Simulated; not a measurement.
Runs of the program on TaSe2. Symmetry: P-3m1, No. 164, trigonal system. Conventional cell: a = 3.510 Å, b = 3.510 Å, c = 6.600 Å, α = 90.00°, β = 90.00°, γ = 120.00°. Ta (site symmetry -3m) is surrounded by 6 Se at 2.60 Å. Around Se (site symmetry 3m) lie 3 Ta at 2.60 Å. The cell is a database's computed one.

```csv
task,level,potentials or basis,U,cell,k mesh,cutoff (eV),smearing,hubbard projectors,double counting,points for each segment of the path,other keys,mesh quality,gap on the mesh (eV),pressure (GPa),largest force (eV/Å)
density of states,HISS,built-in PAW earlier set,-,as given,5 × 5 × 3,640,fermi-dirac 0.05 eV,-,-,-,-,coarse,none,-1.9,(b)
single point,r2SCAN+rVV10,PseudoDojo standard (PBE files),-,as given,9 × 9 × 4,1170,gaussian 0.05 eV,-,-,-,-,not flagged,none,-,(a)
relaxation of cell and atoms,exchange-only PBE,built-in PAW,-,relaxed,9 × 9 × 4,420,fermi-dirac 0.05 eV,-,-,-,-,not flagged,-,0.0,-
single point,RPBE+U,PseudoDojo standard (PBE files),Ta d U = 1.0 eV,as given,9 × 9 × 4,1170,methfessel-paxton 0.05 eV,atomic,amf,-,basis.xc_grid = 4,not flagged,none,3.9,0.44
band structure,revPBE,built-in PAW,-,"atoms moved at random, drawn with an rms of 0.05 Å",7 × 7 × 3,420,gaussian 0.025 eV,-,-,14,scf.mixing.preconditioner = kerker; …,not flagged,none,1.7,0.77
```

Alike in all rows: no spin polarisation.

Q: Estimate the missing entries.

A: (a) 0.10; (b) 0.32.

Caveats: some runs use coarse meshes; the PAW data sets come from PBE, with cores solved anew for the run's functional, which leaves a small shift of forces and pressure (some runs); the thresholds are loose for stress (some runs); the potentials were made for another functional, which shifts forces and pressure (some runs); the meta-GGA runs on potentials made for a GGA (some runs); the rVV10 pressure on norm-conserving files is uncertain (some runs); the plane-wave basis is chosen anew once the cell has moved, so the energies of steps on either side of that aren't comparable (some runs).

A k mesh can miss the band edges, and the runs leave out spin-orbit coupling on Se, Ta.

A gap of «none» marks a metal or a gap under the smearing width.

The runs don't all hold the same shells in valence.

Runs at the PBE level aren't shown here.

Time and hardware: 5 timed runs behind this (inputs of 3 atoms) took 8.4 s to 1.7 min of wall time each (median 19 s), on 2 threads of Arm Neoverse V1 or Arm Neoverse V2. Of these: RPBE+U single point, 8.4 s; revPBE band structure, 11 s. Launch command: `dft run input.yaml --threads 2 --pin off --max-ram 5120MiB --backend cpu --events-out ev --progress --plain --runs-dir out`. The times give a sense of scale, and aren't a controlled comparison. The hosts were shared, and the program was a development build.
